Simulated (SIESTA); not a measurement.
Wanted: the native input for a SIESTA 5.4.2 run.

| Property | Result |
| --- | --- |
| Task | band structure |
| Functional | PBE |
| Potentials or basis | PseudoDojo 0.4 standard (PBE files) |
| Basis | DZ (energy shift 0.01 Ry) |
| Grid cutoff | 800 Ry |
| Energy shift | 0.01 Ry |
| k mesh | 5 × 5 × 5 |
| Occupations | fermi-dirac, width 0.05 eV |
| Spin | no spin polarisation |

Crystal: ZrO2.

```xyz
12
Lattice="5.1487 0.0000 0.0000 0.0000 5.2023 0.0000 -0.8478 0.0000 5.2552" Properties=species:S:1:pos:R:3 pbc="T T T"
Zr    0.8210    2.3946    3.7259
Zr    3.0560    4.9958    4.1568
Zr    3.4799    2.8077    1.5293
Zr    1.2449    0.2065    1.0983
O    -0.3601    0.8766    4.4474
O     4.2372    3.4777    3.4353
O     4.6611    4.3257    0.8077
O     0.0637    1.7246    1.8199
O     1.4816    3.8710    5.1459
O     2.3954    1.2699    2.7369
O     2.8193    1.3313    0.1093
O     1.9055    3.9324    2.5183
```

These files were run (other wordings do the same):

ZrO2.fdf

```
SystemName                      ZrO2
SystemLabel                     ZrO2
NumberOfSpecies                 2
NumberOfAtoms                   12
%block ChemicalSpeciesLabel
  1  40 Zr
  2   8 O
%endblock ChemicalSpeciesLabel

LatticeConstant                 1.0 Ang
%block LatticeVectors
     5.1487000000     0.0000000000     0.0000000000
     0.0000000000     5.2023000000     0.0000000000
    -0.8477618041     0.0000000000     5.2551587544
%endblock LatticeVectors
AtomicCoordinatesFormat         Fractional
%block AtomicCoordinatesAndAtomicSpecies
     0.2762000000     0.4603000000     0.7090000000  1  Zr
     0.7238000000     0.9603000000     0.7910000000  1  Zr
     0.7238000000     0.5397000000     0.2910000000  1  Zr
     0.2762000000     0.0397000000     0.2090000000  1  Zr
     0.0694000000     0.1685000000     0.8463000000  2  O
     0.9306000000     0.6685000000     0.6537000000  2  O
     0.9306000000     0.8315000000     0.1537000000  2  O
     0.0694000000     0.3315000000     0.3463000000  2  O
     0.4490000000     0.7441000000     0.9792000000  2  O
     0.5510000000     0.2441000000     0.5208000000  2  O
     0.5510000000     0.2559000000     0.0208000000  2  O
     0.4490000000     0.7559000000     0.4792000000  2  O
%endblock AtomicCoordinatesAndAtomicSpecies

%block kgrid.MonkhorstPack
    5   0   0  0.0
    0   5   0  0.0
    0   0   5  0.0
%endblock kgrid.MonkhorstPack
XC.Functional                   GGA
XC.Authors                      PBE
PAO.BasisSize                   DZ
PAO.EnergyShift                 0.01 Ry
Mesh.Cutoff                     800 Ry
OccupationFunction              FD
ElectronicTemperature           0.05 eV
MaxSCFIterations                120
SCF.MustConverge                false
SCF.Mixer.Method                Pulay
SCF.Mixer.Weight                0.25
SCF.Mixer.History               8
SCF.DM.Tolerance                5.0e-05
SCF.H.Tolerance                 1.0e-03 eV
WriteForces                     true
Charge.Mulliken                 end
Charge.Hirshfeld                end
Charge.Voronoi                  end
SaveRho                         true
SaveElectrostaticPotential      true
BandLinesScale                  ReciprocalLatticeVectors
%block BandLines
    1    0.000000   0.000000   0.000000  \Gamma
    9    0.000000   0.000000   0.500000  Y
    8   -0.433986   0.000000   0.571458  H
    2   -0.500000   0.000000   0.500000  C
   10   -0.500000   0.500000   0.500000  E
    2   -0.566014   0.500000   0.428542  M1
    8   -0.500000   0.500000   0.000000  A
   10   -0.500000   0.000000   0.000000  X
    8   -0.566014   0.000000   0.428542  H1
    1   -0.433986   0.500000   0.571458  M
    8    0.000000   0.500000   0.500000  D
    9    0.000000   0.500000   0.000000  Z
    1    0.000000   0.000000   0.500000  Y
   10    0.000000   0.500000   0.500000  D
%endblock BandLines
```

Potentials or basis: PseudoDojo 0.4 standard (PBE files), DZ (energy shift 0.01 Ry).

The run is started by

```bash
$ siesta ZrO2.fdf > ZrO2.out 2>&1
```

It gave:

- Pressure: 3.2 GPa
- Largest force: 0.421 eV/Å
- Band gap on the k mesh: 3.38 eV, indirect (least direct gap 3.46 eV)
- Band gap along the path: 3.38 eV, indirect (least direct gap 3.44 eV)
- Hirshfeld charges: Zr +0.57; O -0.29, -0.28 e
- Voronoi charges: Zr +0.58; O -0.30, -0.28 e

Caveat: the basis has no polarisation orbitals; semicore shells carry a single zeta, which can move pressures by several GPa and volumes by a few percent; the basis of atomic orbitals isn't converged, which shifts pressures, moduli and gaps.

Run time: 51 s on 1 thread of Intel(R) Xeon(R) 6975P-C (Granite Rapids) (shared host), peak memory 0.47 GiB.
